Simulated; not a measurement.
VO2: single point with PBEsol

Crystal: VO2.

```
CELL_PARAMETERS angstrom
2.51207 -1.53360 0.00000
2.51207 1.53360 0.00000
-1.55291 0.00000 4.80323
ATOMIC_POSITIONS crystal
V 0.00000 0.00000 0.00000
O 0.26167 0.26167 0.79892
O 0.73833 0.73833 0.20108
```

The cell comes from a database or a generator and needn't be the stable form of this composition.

```yaml
Program: an electronic-structure code
Task: single point
Functional: PBEsol
Potentials_or_basis: built-in PAW
Cutoff: "420 eV (not typed: the program's choice for these potentials)"
k_mesh: 10 × 10 × 6
Occupations: gaussian, width 0.02 eV
Spin: collinear spin, ferromagnetic start
Starting_moments: "[2.0, 0.0, 0.0] μB"
```

```yaml
Pressure: -13.1 GPa
Largest_force: 0.783 eV/Å
Band_gap_on_the_k_mesh: none (metal or under the smearing width)
Net_moment: 1.00 μB per cell
Absolute_moment: 1.18 μB per cell
Site_moments: V +0.81; O -0.04 μB
```

Forces in eV/Å, atoms in the order of the input:
```
V    0.000  0.000  0.000
O    0.215  0.000  0.753
O   -0.215  0.000 -0.753
```

Stress tensor (GPa, compression positive):
```
-13.83   0.00  -1.74
  0.00 -19.17   0.00
 -1.74   0.00  -6.32
```

Levels at points of the mesh, in eV from the Fermi level:
Spin up:
```csv
k point,band 11,band 12,band 13,band 14,band 15,band 16
"(0.00, 0.00, 0.00)",-2.11,-2.02,-0.67,-0.60,1.10,3.45
"(0.00, 0.00, -0.50)",-2.25,-2.14,-0.66,-0.59,1.11,3.46
"(0.00, -0.50, 0.00)",-3.20,-2.76,-0.16,0.12,0.49,2.79
"(0.00, -0.50, -0.50)",-3.27,-2.52,-0.26,0.06,0.47,2.87
"(-0.50, -0.50, 0.00)",-3.67,-2.65,-0.59,0.21,0.56,3.37
"(-0.50, -0.50, -0.50)",-3.58,-2.88,-0.42,0.21,0.58,3.23
```
Spin down:
```
              k point  band 8  band 9  band 10  band 11  band 12  band 13  band 14  band 15  band 16  band 17
   (0.00, 0.00, 0.00)   -5.69   -5.59    -2.28    -2.16    -2.08     0.36     0.54     2.25     3.85     4.32
  (0.00, 0.00, -0.50)   -5.58   -5.26    -3.12    -2.32    -2.19     0.37     0.56     2.20     3.86     4.36
  (0.00, -0.50, 0.00)   -4.86   -4.81    -3.98    -3.22    -2.80     0.89     1.26     1.57     3.31     4.27
 (0.00, -0.50, -0.50)   -5.04   -4.81    -3.50    -3.29    -2.57     0.70     1.26     1.59     3.37     4.31
 (-0.50, -0.50, 0.00)   -4.67   -4.65    -3.69    -3.57    -2.68     0.77     1.15     1.43     3.87     3.94
(-0.50, -0.50, -0.50)   -4.72   -4.47    -3.98    -3.60    -2.90     0.93     1.15     1.43     3.81     3.83
```

It took 22 s on 2 threads of Intel(R) Xeon(R) Processor @ 2.50GHz (Skylake/Cascade Lake) (shared host), peak memory 0.48 GiB.

Caveat: the pressure holds a Pulay correction of +0.7 GPa for the finite cutoff; semilocal functionals often make such compounds metallic where correlation or magnetic order opens a gap, which also shifts bond lengths; the PAW data sets come from PBE, with cores solved anew for the run's functional, which leaves a small shift of forces and pressure. With open d or f shells a metallic result of PBEsol can be an artefact of self-interaction; +U or a hybrid may open a gap.
